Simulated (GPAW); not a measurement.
# GaAs (F-43m) in GPAW: a series of runs, part 3 of 3

GPAW 26.7.0. The steps go on from the part before.

## Step 5: Band structure, BEEF-vdW, spin-orbit coupling, no magnetisation

File run.py:

```python
import numpy as np
from ase import Atoms
from ase.dft.bandgap import bandgap
from ase.io import write
from gpaw import GPAW, PW
from gpaw.spinorbit import soc_eigenstates

atoms = Atoms(['As', 'Ga'],
              cell=[[0.0, 2.82685, 2.82685],
                    [2.82685, 0.0, 2.82685],
                    [2.82685, 2.82685, 0.0]],
              scaled_positions=[[0.75, 0.75, 0.75],
                                [0.0, 0.0, 0.0]],
              pbc=True)

calc = GPAW(mode=PW(600),
            xc={'name': 'BEEF-vdW', 'backend': 'libvdwxc'},
            kpts={'size': (8, 8, 8), 'gamma': True},
            occupations={'name': 'fermi-dirac', 'width': 0.05},
            nbands=11,
            convergence={'density': 1e-05, 'energy': 1e-05},
            maxiter=150,
            txt='gpaw.txt')
atoms.calc = calc
energy = atoms.get_potential_energy()
forces = atoms.get_forces()
calc.write('gs.gpw')
write('result.traj', atoms)
print(f'Energy: {energy:.6f} eV')
print('Forces (eV/A):')
print(forces.round(4))
print('Fermi level:', round(calc.get_fermi_level(), 4), 'eV')
print(f'Gap: {bandgap(calc)[0]:.4f} eV, direct: {bandgap(calc, direct=True)[0]:.4f} eV')

path = atoms.cell.bandpath('GXWKGLUWLK,UX', npoints=60, eps=1e-4)
bs_calc = calc.fixed_density(kpts=path, symmetry='off', nbands=21,
                             convergence={'bands': 'CBM+6.0', 'eigenstates': 1e-6}, txt='bands.txt')
bs = bs_calc.band_structure()
bs.write('bs.json')
print(f'Gap on the path: {bandgap(bs_calc)[0]:.4f} eV')

soc = soc_eigenstates(bs_calc, theta=90, phi=0)
np.savetxt('soc_bands.dat', soc.eigenvalues(), fmt='%.4f')
mesh = soc_eigenstates('gs.gpw', theta=90, phi=0)
np.savetxt('soc_mesh.dat', mesh.eigenvalues(), fmt='%.4f')
print('Fermi level with spin-orbit coupling:', round(mesh.fermi_level, 4), 'eV')
```

Potentials or basis: GPAW PAW data sets (gpaw-data 1.2.1), pw.

Started as:

```
$ OMP_NUM_THREADS=1 python run.py
```

gpaw.txt:

```text
__  _  _
 | _ |_)|_||  |
 |__||  | ||/\| - 26.7.0

Input parameters:
  mode=PW(ecut=600.0),
  convergence={'density': 1e-05, 'energy': 1e-05},
  kpts=MonkhorstPack(size=(8, 8, 8), gamma=True),
  maxiter=150,
  nbands=11,
  occupations=Occupations(name='fermi-dirac', width=0.05),
  xc=XC(name='BEEF-vdW', backend='libvdwxc')

Diagonalizing LCAO Hamiltonian
Converting LCAO to pw mode

                    As

       Ga

Atoms  # Å, Bohr magnetons
|   | symbol |        x |        y |        z |    initial magnetic moments |
|---|--------|----------|----------|----------|-----------------------------|
| 0 |     As | 4.240275 | 4.240275 | 4.240275 | ( 0.0000,  0.0000,  0.0000) |
| 1 |     Ga | 0.000000 | 0.000000 | 0.000000 | ( 0.0000,  0.0000,  0.0000) |

Unit cell  # Å
| periodic |        x |        y |        z |  lengths |    angles |
|----------|----------|----------|----------|----------|-----------|
|      yes | 0.000000 | 2.826850 | 2.826850 | 3.997770 | 60.000000 |
|      yes | 2.826850 | 0.000000 | 2.826850 | 3.997770 | 60.000000 |
|      yes | 2.826850 | 2.826850 | 0.000000 | 3.997770 | 60.000000 |

Number of symmetries: 24
Symmetry operations  # r_c * U_cc + t_c -> r_c
|    | kind |            matrix            |
|----|------|------------------------------|
|  0 |  E   |  1, 0, 0,  0, 1, 0,  0, 0, 1 |
|  1 |  σ   |  1, 0, 0,  0, 0, 1,  0, 1, 0 |
|  2 |  σ   |  1, 0,-1,  0, 1,-1,  0, 0,-1 |
|  3 |  C3  |  1, 0,-1,  0, 0,-1,  0, 1,-1 |
|  4 |  C3  |  1,-1, 0,  0,-1, 1,  0,-1, 0 |
|  5 |  σ   |  1,-1, 0,  0,-1, 0,  0,-1, 1 |
|  6 |  σ   |  0, 1, 0,  1, 0, 0,  0, 0, 1 |
|  7 |  C3  |  0, 1, 0,  0, 0, 1,  1, 0, 0 |
|  8 |  C2  |  0, 1,-1,  1, 0,-1,  0, 0,-1 |
|  9 |  S4  |  0, 1,-1,  0, 0,-1,  1, 0,-1 |
| 10 |  C3  |  0, 0, 1,  1, 0, 0,  0, 1, 0 |
| 11 |  σ   |  0, 0, 1,  0, 1, 0,  1, 0, 0 |
| 12 |  S4  |  0, 0,-1,  1, 0,-1,  0, 1,-1 |
| 13 |  C3  |  0, 0,-1,  0, 1,-1,  1, 0,-1 |
| 14 |  S4  |  0,-1, 1,  1,-1, 0,  0,-1, 0 |
| 15 |  C2  |  0,-1, 1,  0,-1, 0,  1,-1, 0 |
| 16 |  C3  |  0,-1, 0,  1,-1, 0,  0,-1, 1 |
| 17 |  S4  |  0,-1, 0,  0,-1, 1,  1,-1, 0 |
| 18 |  S4  | -1, 1, 0, -1, 0, 1, -1, 0, 0 |
| 19 |  C3  | -1, 1, 0, -1, 0, 0, -1, 0, 1 |
| 20 |  C3  | -1, 0, 1, -1, 1, 0, -1, 0, 0 |
| 21 |  S4  | -1, 0, 1, -1, 0, 0, -1, 1, 0 |
| 22 |  σ   | -1, 0, 0, -1, 1, 0, -1, 0, 1 |
| 23 |  C2  | -1, 0, 0, -1, 0, 1, -1, 1, 0 |

BZ-sampling:
  Number of BZ points: 512
  Number of IBZ points: 29

  Monkhorst-Pack size: [8, 8, 8]
  Monkhorst-Pack shift: [0.0625, 0.0625, 0.0625]

K-points  # in reciprocal-cell coordinates
|     |                                coordinates |     weight |
|-----|--------------------------------------------|------------|
|   0 | (  0.00000000,   0.00000000,   0.00000000) | 0.00195312 |
|   1 | (  0.12500000,   0.12500000,   0.00000000) | 0.01171875 |
|   2 | (  0.12500000,   0.12500000,   0.12500000) | 0.01562500 |
|   3 | (  0.25000000,   0.12500000,   0.12500000) | 0.02343750 |
[... 78 lines left out ...]

    Using partial waves for Ga as LCAO basis

Reference energy: -114387.645129  # eV

eigensolver:
  PPCG
  Converge bands: occupied
  niter=2

density mixing:
  MSR1-Mixer
  Pratt-step length: 0.05
  Maximum mixing coefficient: 0.75
  Old densities: 10
  SVD Regularization: 0.005
  Good broyden scale: 1.0
  Trust region scale: 1.0
  Backstep threshold: 4.0
  History deletion threshold: 6.0
  Fourier metric: weight=20.0, sigma=0.015

occupation numbers:
  Fermi-Dirac:
    width: 0.0500  # eV

poisson solver:
  ecut: 4800.0  # eV

xc functional:
  name: vdW-BEEF with libvdwxc
  Mode: serial
  Semilocal: BEEVDW with 2 nearest neighbor stencil
  Corresponding non-local functional: vdW-DF2
  Local blocksize: 48 x 48 x 48
  PAW datasets: PBE

convergence criteria:
- Maximum integral of absolute [dens]ity change: 1e-05 electrons / valence electron
- Maximum [total energy] change in last 3 cyles: 1e-05 eV / valence electron
- Maximum integral of absolute [eigenst]ate change: 4e-08 eV^2 / valence electron
maximum number of iterations: 150

SCF iterations
|iter     | |      energy | eigst |  dens |
|---------|-|-------------|-------|-------|
|iter:   1| | -174.419535 | -0.59 |       |
|iter:   2| | -174.402701 | -2.84 | -0.88 |
|iter:   3| | -174.317248 | -2.01 | -0.91 |
|iter:   4| | -174.319666 | -3.64 | -1.49 |
|iter:   5| | -174.320030 | -4.51 | -1.98 |
|iter:   6| | -174.320039 | -5.52 | -2.76 |
|iter:   7| | -174.320041c| -7.40c| -3.50 |
|iter:   8| | -174.320041c| -7.91c| -3.91 |
|iter:   9| | -174.320041c| -8.38c| -5.11c|

Converged in 9 steps
Energy contributions relative to reference atoms: (reference = -114387.645129)

Energy contributions:
  Kinetic:          32.540316
  Coulomb:         -28.982687
  Zero:              0.076328
  External:          0.000000
  Xc:             -177.953994
  Entropy:          -0.000010
  Spinorbit:         0.000000
  ----------------------------
  Free energy:    -174.320046
  Extrapolated:   -174.320041

dipole moment: (-11.021079, -11.021079, -11.021079)  # |e|*Ang

Fermi level: 5.102
Eigenvalues  # (at kpt = [0.000, 0.000, 0.000])
| band index |      eig [eV] | occ [0-2] |
|------------|---------------|-----------|
|          0 |        -7.887 |     2.000 |
|          1 |         4.759 |     1.998 |
|          2 |         4.759 |     1.998 |
|          3 |         4.759 |     1.998 |
|          4 |         5.387 |     0.007 |
|          5 |         8.603 |     0.000 |
|          6 |         8.603 |     0.000 |
|          7 |         8.603 |     0.000 |
|          8 |        12.578 |     0.000 |
|          9 |        14.833 |     0.000 |
|         10 |        14.833 |     0.000 |

Gap: 0.628 eV
Transition (v -> c):
  (s=0, k=0, n=3, [0.00, 0.00, 0.00]) -> (s=0, k=0, n=4, [0.00, 0.00, 0.00])
No difference between direct/indirect transitions

Forces  # eV/Ang
|       x |       y |       z |
|---------|---------|---------|
| 0.00000 | 0.00000 | 0.00000 |  # As   0
| 0.00000 | 0.00000 | 0.00000 |  # Ga   1

# Writing to gs.gpw (mode='')
```

bands.txt:

```text
Diagonalizing LCAO Hamiltonian
Converting LCAO to pw mode
convergence criteria:
- Maximum integral of absolute [eigenst]ate change: 1e-06 eV^2 / valence electron
maximum number of iterations: 150

SCF iterations
|iter     | |      energy | eigst |  dens |
|---------|-|-------------|-------|-------|
[... 65 lines left out ...]
         [0.41071429, 0.41071429, 0.67857143],
         [0.39285714, 0.39285714, 0.71428571],
         [0.375     , 0.375     , 0.75      ],
         [0.625     , 0.25      , 0.625     ],
         [0.59375   , 0.1875    , 0.59375   ],
         [0.5625    , 0.125     , 0.5625    ],
         [0.53125   , 0.0625    , 0.53125   ],
         [0.5       , 0.        , 0.5       ]])),
  maxiter=150,
  nbands=21,
  occupations=Occupations(name='fermi-dirac', width=0.05),
  symmetry=Symmetry(point_group=False, time_reversal=False),
  xc=XC(name='BEEF-vdW', backend='libvdwxc')
```

Results:

| Item | Value |
| --- | --- |
| Free energy | -174.3200 eV |
| Band gap on the k mesh | 0.51 eV, direct |
| Band gap along the path | 0.51 eV, direct |

Levels at the corners of the path, in eV from the valence-band top:
```
point  band 4  band 5  band 6  band 7  band 8  band 9  band 10  band 11  band 12  band 13
    Γ   -0.36    0.00    0.00    0.00    0.00    0.51     0.51     3.60     3.60     3.79
    X   -6.86   -2.77   -2.77   -2.68   -2.68    1.49     1.49     1.65     1.65    10.07
    W   -6.63   -3.66   -3.53   -3.38   -3.34    4.46     4.65     4.71     4.74     5.38
    K   -6.64   -3.92   -3.86   -2.32   -2.32    1.97     1.97     4.58     4.65     7.92
    Γ   -0.36    0.00    0.00    0.00    0.00    0.51     0.51     3.60     3.60     3.79
    L   -6.66   -1.34   -1.34   -1.12   -1.12    0.99     0.99     4.58     4.58     4.67
    U   -6.64   -3.92   -3.86   -2.32   -2.32    1.97     1.97     4.58     4.65     7.92
    W   -6.63   -3.66   -3.53   -3.38   -3.34    4.46     4.65     4.71     4.74     5.38
    L   -6.66   -1.34   -1.34   -1.12   -1.12    0.99     0.99     4.58     4.58     4.67
    K   -6.64   -3.92   -3.86   -2.32   -2.32    1.97     1.97     4.58     4.65     7.92
    U   -6.64   -3.92   -3.86   -2.32   -2.32    1.97     1.97     4.58     4.65     7.92
    X   -6.86   -2.77   -2.77   -2.68   -2.68    1.49     1.49     1.65     1.65    10.07
```

Caveat: spin-orbit coupling was added after a scalar SCF, so levels and gaps hold it while energy, forces, pressure and moments don't; this program's spin-orbit splittings come out too wide for heavy elements; the PAW data sets were made with another functional, which shifts forces and pressure a little.

## Step 6: Equation of state, LDA

File run.py:

```python
from ase.eos import EquationOfState
from ase.io import Trajectory
from ase.spacegroup import crystal
from ase.units import GPa
from gpaw import GPAW, PW, setup_paths

setup_paths.insert(0, '.')

# As 4c
# Ga 4a
atoms = crystal(['As', 'Ga'],
                basis=[[0.25, 0.25, 0.25],
                       [0.0, 0.0, 0.0]],
                spacegroup=216, setting=1,  # F-43m
                cellpar=[5.6537, 5.6537, 5.6537, 90.0, 90.0, 90.0],
                primitive_cell=True)

traj = Trajectory('eos.traj', 'w')
volumes, energies = [], []
for x in [0.94, 0.96, 0.98, 1.0, 1.02, 1.04, 1.06]:
    a = atoms.copy()
    a.set_cell(atoms.cell * x**(1 / 3), scale_atoms=True)
    calc = GPAW(mode=PW(600),
                xc='LDA',
                kpts={'size': (8, 8, 8), 'gamma': True},
                occupations={'name': 'fermi-dirac', 'width': 0.05},
                setups={'As': 'jth', 'Ga': 'jth'},
                nbands=-7,
                convergence={'density': 1e-05, 'energy': 1e-05},
                maxiter=150,
                txt=f'eos-{x:.2f}.txt')
    a.calc = calc
    energies.append(a.get_potential_energy(force_consistent=True))
    volumes.append(a.get_volume())
    p = -a.get_stress()[:3].mean() / GPa
    calc.write(f'eos-{x:.2f}.gpw')
    traj.write(a)
    print(f'{x:.2f} {volumes[-1]:10.4f} A^3 {energies[-1]:14.6f} eV {p:9.3f} GPa', flush=True)

v0, e0, B = EquationOfState(volumes, energies, eos='birchmurnaghan').fit()
print(f'V0 = {v0:.4f} A^3, E0 = {e0:.6f} eV, B0 = {B / GPa:.2f} GPa')
```

Potentials or basis: JTH PAW 2.0, LDA, pw.

Started as:

```
$ OMP_NUM_THREADS=1 python run.py
```

The run converged. Its results:

| Item | Value |
| --- | --- |
| Equilibrium volume | 21.97 Å³/atom |
| Bulk modulus | 74 GPa |
| Pressure derivative of the bulk modulus | 5.1 |

Energy against volume, from the lowest point:
```tsv
volume (Å³/atom)	energy (meV/atom)
21.234	5.73
21.686	0.55
22.138	0.00
22.590	3.58
23.041	10.79
23.493	21.18
23.945	34.40
```

Caveat: the program truncates these outside data sets. Zero-point motion and thermal expansion aren't in these numbers.

## Step 7: Overview

| task | level | potentials or basis | spin | band path | band points | spin axis theta (degrees) | spin axis phi (degrees) | soc after scf | gap on the mesh (eV) |
| --- | --- | --- | --- | --- | --- | --- | --- | --- | --- |
| equation of state | PBE | GPAW PAW data sets (gpaw-data 1.2.1), pw | off | - | - | - | - | - | - |
| band structure | optPBE-vdW | GPAW PAW data sets (gpaw-data 1.2.1), pw | SOC, no magnetisation | GXWKGLUWLK,UX | 100 | 90 | 45 | second variation | 0.48 |
| band structure | BEEF-vdW | GPAW PAW data sets (gpaw-data 1.2.1), pw | SOC, no magnetisation | GXWKGLUWLK,UX | 60 | 90 | 0 | second variation | 0.51 |
| equation of state | LDA | JTH PAW 2.0, LDA, pw | off | - | - | - | - | - | - |

Alike in all rows: cell as given; k mesh 8 × 8 × 8; cutoff (eV) 600; smearing fermi-dirac 0.05 eV.

Caveats: spin-orbit coupling was added after a scalar SCF, so levels and gaps hold it while energy, forces, pressure and moments don't (some runs); this program's spin-orbit splittings come out too wide for heavy elements (some runs); the PAW data sets were made with another functional, which shifts forces and pressure a little (some runs); the minimum lies near or beyond the end of the volumes run (some runs); the program truncates these outside data sets (some runs).

Absolute energies hang on the potentials; compare differences alone.

## Step 8: How close it comes

Step 4. Measured gap of GaAs: 1.412 eV (direct; 300 K; “Evidence of valence band perturbations in GaAsN/GaAs(001): A combined variable-angle spectroscopic ellipsometry and modulated photoreflectance investigation”, 2008, arxiv:0805.2212). This calculation gives 0.48 eV (-0.94 eV). 3 values of this kind are on record (1.412 to 1.51 eV); this one was drawn at random among those near their median, those with a stated uncertainty first. The value is that of optPBE-vdW, without temperature or zero-point motion.

Step 5. Against the measured gap of GaAs, 1.418 eV (direct; 300 K; “Evidence of valence band perturbations in GaAsN/GaAs(001): A combined variable-angle spectroscopic ellipsometry and modulated photoreflectance investigation”, 2008, arxiv:0805.2212), the calculated 0.51 eV is off by -0.91 eV. 3 values of this kind are on record (1.412 to 1.51 eV); this one was drawn at random among those near their median, those with a stated uncertainty first. The value is that of BEEF-vdW, without temperature or zero-point motion.
